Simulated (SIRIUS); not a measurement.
Write the native input for SIRIUS 7.12.0 that does the following.

* Task: single point
* Functional: PBEsol
* Potentials or basis: all-electron FP-LAPW
* Cutoff: 225 eV
* Basis: apw+lo standard
* k mesh: 8 × 8 × 5
* Occupations: fermi-dirac, width 0.05 eV
* Spin: no spin polarisation
* Muffin tin radii: Pt 2.26, S 1.96 bohr
* Basis cutoff (gk_cutoff): 4.07 1/bohr
* Cutoff of density and potential (pw_cutoff): 21 1/bohr
* lmax of the basis: 11
* lmax of density and potential: 8
* Valence relativity: iora
* Core states: Pt 1s2s2p3s3p3d4s4p4d, S 1s
* Local orbitals (radial functions): Pt 17, S 12
* Reference energy of the basis: 0.26 Ha
* Smallest sphere radius times basis cutoff: 7.98
* Start of the SCF: LDA density

PtS:

```
Pt S
1.0
     3.49446    0.00000    0.00000
     0.00000    3.49446    0.00000
     0.00000    0.00000    6.11629
Pt S
2 2
Direct
  0.00000 0.50000 0.00000
  0.50000 0.00000 0.50000
  0.00000 0.00000 0.25000
  0.00000 0.00000 0.75000
```

The cell comes from a database or a generator and needn't be the stable form of this composition.

One way to write it, as run:

sirius.json

```json
{
  "control": {
    "processing_unit": "cpu",
    "std_evp_solver_name": "lapack",
    "gen_evp_solver_name": "lapack",
    "verbosity": 2,
    "print_forces": true,
    "ortho_rf": true,
    "use_second_variation": true,
    "rmt_max": 3.0,
    "num_bands_to_print": 24,
    "save_wf": true
  },
  "parameters": {
    "electronic_structure_method": "full_potential_lapwlo",
    "xc_functionals": ["XC_GGA_X_PBE_SOL", "XC_GGA_C_PBE_SOL"],
    "core_relativity": "dirac",
    "valence_relativity": "iora",
    "num_fv_states": 59,
    "smearing": "fermi_dirac",
    "smearing_width": 0.0018374661,
    "pw_cutoff": 21,
    "gk_cutoff": 4.07,
    "lmax_apw": 11,
    "lmax_rho": 8,
    "lmax_pot": 8,
    "num_mag_dims": 0,
    "auto_rmt": 0,
    "ngridk": [8, 8, 5],
    "shiftk": [0, 0, 0],
    "num_dft_iter": 80,
    "energy_tol": 1e-07,
    "density_tol": 1e-05,
    "use_symmetry": true
  },
  "settings": {"tol_ne": 1e-10},
  "iterative_solver": {"type": "exact"},
  "mixer": {"type": "anderson", "beta": 0.5, "max_history": 8},
  "unit_cell": {
    "lattice_vectors": [[6.6035756227, 0.0, 0.0], [0.0, 6.6035756227, 0.0], [0.0, 0.0, 11.5581203498]],
    "atom_types": ["Pt", "S"],
    "atom_files": {"Pt": "Pt.json", "S": "S.json"},
    "atoms": {"Pt": [[0.0, 0.5, 0.0], [0.5, 0.0, 0.5]], "S": [[0.0, 0.0, 0.25], [0.0, 0.0, 0.75]]}
  }
}
```

Pt.json

```json
{
  "name": "platinum",
  "symbol": "Pt",
  "number": 78,
  "mass": 195.084,
  "rmin": 1e-06,
  "rmt": 2.26,
  "nrmt": 800,
  "rinf": 13.69,
  "core": "1s2s2p3s3p3d4s4p4d",
  "valence": [
    {"basis": [{"enu": 0.06, "dme": 0, "n": 0, "auto": 0}, {"enu": 0.06, "dme": 1, "n": 0, "auto": 0}]},
    {"l": 0, "n": 1, "basis": [{"enu": 0.16, "dme": 0, "n": 0, "auto": 0}]},
    {"l": 1, "n": 2, "basis": [{"enu": 0.16, "dme": 0, "n": 0, "auto": 0}]},
    {"l": 2, "n": 3, "basis": [{"enu": 0.16, "dme": 0, "n": 0, "auto": 0}]},
    {"l": 3, "n": 4, "basis": [{"enu": 0.16, "dme": 0, "n": 0, "auto": 0}]},
    {"l": 4, "n": 5, "basis": [{"enu": 0.16, "dme": 0, "n": 0, "auto": 0}]}
  ],
  "lo": [
    {"l": 0, "basis": [{"enu": 0.16, "dme": 0, "n": 0, "auto": 0}, {"enu": 0.16, "dme": 1, "n": 0, "auto": 0}]},
    {
      "l": 0,
      "basis": [{"enu": -3.3587, "dme": 0, "n": 5, "auto": 1}, {"enu": -3.3587, "dme": 1, "n": 5, "auto": 1}]
    },
    {
      "l": 0,
      "basis": [{"enu": -3.3587, "dme": 1, "n": 5, "auto": 1}, {"enu": 0.16, "dme": 0, "n": 0, "auto": 0}]
    },
    {"l": 0, "basis": [{"enu": 0.16, "dme": 0, "n": 0, "auto": 0}, {"enu": 3.2926, "dme": 0, "n": 0, "auto": 0}]},
    {"l": 1, "basis": [{"enu": 0.16, "dme": 0, "n": 0, "auto": 0}, {"enu": 0.16, "dme": 1, "n": 0, "auto": 0}]},
    {
      "l": 1,
      "basis": [{"enu": -1.6842, "dme": 0, "n": 5, "auto": 1}, {"enu": -1.6842, "dme": 1, "n": 5, "auto": 1}]
    },
    {
      "l": 1,
      "basis": [{"enu": -1.6842, "dme": 1, "n": 5, "auto": 1}, {"enu": 0.16, "dme": 0, "n": 0, "auto": 0}]
    },
    {"l": 1, "basis": [{"enu": 0.16, "dme": 0, "n": 0, "auto": 0}, {"enu": 3.7625, "dme": 0, "n": 0, "auto": 0}]},
    {"l": 2, "basis": [{"enu": 0.16, "dme": 0, "n": 0, "auto": 0}, {"enu": 0.16, "dme": 1, "n": 0, "auto": 0}]},
    {"l": 2, "basis": [{"enu": 0.16, "dme": 1, "n": 0, "auto": 0}, {"enu": 0.16, "dme": 2, "n": 0, "auto": 0}]},
    {"l": 2, "basis": [{"enu": 0.16, "dme": 0, "n": 0, "auto": 0}, {"enu": 3.2143, "dme": 0, "n": 0, "auto": 0}]},
    {"l": 3, "basis": [{"enu": 0.16, "dme": 0, "n": 0, "auto": 0}, {"enu": 0.16, "dme": 1, "n": 0, "auto": 0}]},
    {
      "l": 3,
      "basis": [{"enu": -2.2256, "dme": 0, "n": 4, "auto": 1}, {"enu": -2.2256, "dme": 1, "n": 4, "auto": 1}]
    },
    {
      "l": 3,
      "basis": [{"enu": -2.2256, "dme": 1, "n": 4, "auto": 1}, {"enu": 0.16, "dme": 0, "n": 0, "auto": 0}]
    },
    {"l": 3, "basis": [{"enu": 0.16, "dme": 0, "n": 0, "auto": 0}, {"enu": 4.7023, "dme": 0, "n": 0, "auto": 0}]},
    {"l": 4, "basis": [{"enu": 0.16, "dme": 0, "n": 0, "auto": 0}, {"enu": 0.16, "dme": 1, "n": 0, "auto": 0}]},
    {"l": 4, "basis": [{"enu": 0.16, "dme": 0, "n": 0, "auto": 0}, {"enu": 3.9191, "dme": 0, "n": 0, "auto": 0}]}
  ],
  "free_atom": [... radial grid and density of the free atom, the start of the SCF ...]
}
```

S.json

```json
{
  "name": "sulphur",
  "symbol": "S",
  "number": 16,
  "mass": 32.065,
  "rmin": 1e-06,
  "rmt": 1.96,
  "nrmt": 800,
  "rinf": 13.52,
  "core": "1s",
  "valence": [
    {"basis": [{"enu": 0.06, "dme": 0, "n": 0, "auto": 0}, {"enu": 0.06, "dme": 1, "n": 0, "auto": 0}]},
    {"l": 0, "n": 1, "basis": [{"enu": 0.0234, "dme": 0, "n": 0, "auto": 0}]},
    {"l": 1, "n": 2, "basis": [{"enu": 0.16, "dme": 0, "n": 0, "auto": 0}]},
    {"l": 2, "n": 3, "basis": [{"enu": 0.16, "dme": 0, "n": 0, "auto": 0}]},
    {"l": 3, "n": 4, "basis": [{"enu": 0.16, "dme": 0, "n": 0, "auto": 0}]}
  ],
  "lo": [
    {
      "l": 0,
      "basis": [{"enu": 0.0234, "dme": 0, "n": 0, "auto": 0}, {"enu": 0.0234, "dme": 1, "n": 0, "auto": 0}]
    },
    {
      "l": 0,
      "basis": [{"enu": 0.0234, "dme": 1, "n": 0, "auto": 0}, {"enu": 0.0234, "dme": 2, "n": 0, "auto": 0}]
    },
    {
      "l": 0,
      "basis": [{"enu": -7.3163, "dme": 0, "n": 2, "auto": 1}, {"enu": -7.3163, "dme": 1, "n": 2, "auto": 1}]
    },
    {
      "l": 0,
      "basis": [{"enu": 0.0234, "dme": 0, "n": 0, "auto": 0}, {"enu": 3.1471, "dme": 0, "n": 0, "auto": 0}]
    },
    {"l": 1, "basis": [{"enu": 0.16, "dme": 0, "n": 0, "auto": 0}, {"enu": 0.16, "dme": 1, "n": 0, "auto": 0}]},
    {
      "l": 1,
      "basis": [{"enu": -5.3282, "dme": 0, "n": 2, "auto": 1}, {"enu": -5.3282, "dme": 1, "n": 2, "auto": 1}]
    },
    {
      "l": 1,
      "basis": [{"enu": -5.3282, "dme": 1, "n": 2, "auto": 1}, {"enu": 0.16, "dme": 0, "n": 0, "auto": 0}]
    },
    {"l": 1, "basis": [{"enu": 0.16, "dme": 0, "n": 0, "auto": 0}, {"enu": 4.9497, "dme": 0, "n": 0, "auto": 0}]},
    {"l": 2, "basis": [{"enu": 0.16, "dme": 0, "n": 0, "auto": 0}, {"enu": 0.16, "dme": 1, "n": 0, "auto": 0}]},
    {"l": 2, "basis": [{"enu": 0.16, "dme": 1, "n": 0, "auto": 0}, {"enu": 0.16, "dme": 2, "n": 0, "auto": 0}]},
    {"l": 2, "basis": [{"enu": 0.16, "dme": 0, "n": 0, "auto": 0}, {"enu": 4.2208, "dme": 0, "n": 0, "auto": 0}]},
    {"l": 3, "basis": [{"enu": 0.16, "dme": 0, "n": 0, "auto": 0}, {"enu": 0.16, "dme": 1, "n": 0, "auto": 0}]}
  ],
  "free_atom": [... radial grid and density of the free atom, the start of the SCF ...]
}
```

sirius_start.json

```json
{
  "control": {
    "processing_unit": "cpu",
    "std_evp_solver_name": "lapack",
    "gen_evp_solver_name": "lapack",
    "verbosity": 1,
    "print_forces": false,
    "ortho_rf": true,
    "use_second_variation": true,
    "rmt_max": 3.0,
    "num_bands_to_print": 24,
    "save_wf": false
  },
  "parameters": {
    "electronic_structure_method": "full_potential_lapwlo",
    "xc_functionals": ["XC_LDA_X", "XC_LDA_C_PW"],
    "core_relativity": "dirac",
    "valence_relativity": "iora",
    "num_fv_states": 59,
    "smearing": "fermi_dirac",
    "smearing_width": 0.0055123983,
    "pw_cutoff": 21,
    "gk_cutoff": 3.26,
    "lmax_apw": 11,
    "lmax_rho": 8,
    "lmax_pot": 8,
    "num_mag_dims": 0,
    "auto_rmt": 0,
    "ngridk": [3, 3, 2],
    "shiftk": [0, 0, 0],
    "num_dft_iter": 30,
    "energy_tol": 0.01,
    "density_tol": 0.05,
    "use_symmetry": true
  },
  "settings": {"tol_ne": 1e-10},
  "iterative_solver": {"type": "exact"},
  "mixer": {"type": "anderson", "beta": 0.5, "max_history": 8},
  "unit_cell": {
    "lattice_vectors": [[6.6035756227, 0.0, 0.0], [0.0, 6.6035756227, 0.0], [0.0, 0.0, 11.5581203498]],
    "atom_types": ["Pt", "S"],
    "atom_files": {"Pt": "Pt.json", "S": "S.json"},
    "atoms": {"Pt": [[0.0, 0.5, 0.0], [0.5, 0.0, 0.5]], "S": [[0.0, 0.0, 0.25], [0.0, 0.0, 0.75]]}
  }
}
```

Potentials or basis: all-electron FP-LAPW, apw+lo standard.

Launch:

```bash
$ OMP_NUM_THREADS=2 sirius.scf --input=sirius_start.json --output=start.json
$ OMP_NUM_THREADS=2 sirius.scf --input=sirius.json --output=output.json --task=1
```

Results of the run:

```yaml
Band_gap_on_the_k_mesh: 0.44 eV, direct
All_electrons_inside_the_program's_atomic_spheres: Pt 75.68; S 13.81 (radii Pt 2.26, S 1.96 bohr)
```

Caveat: spin-orbit coupling is left out, which moves the levels of the heavy elements; an odd mesh through Γ misses points on the zone boundary, where band edges often lie.

It took 4.8 min on 2 threads of Arm Neoverse V2 (shared host), peak memory 1.1 GiB.
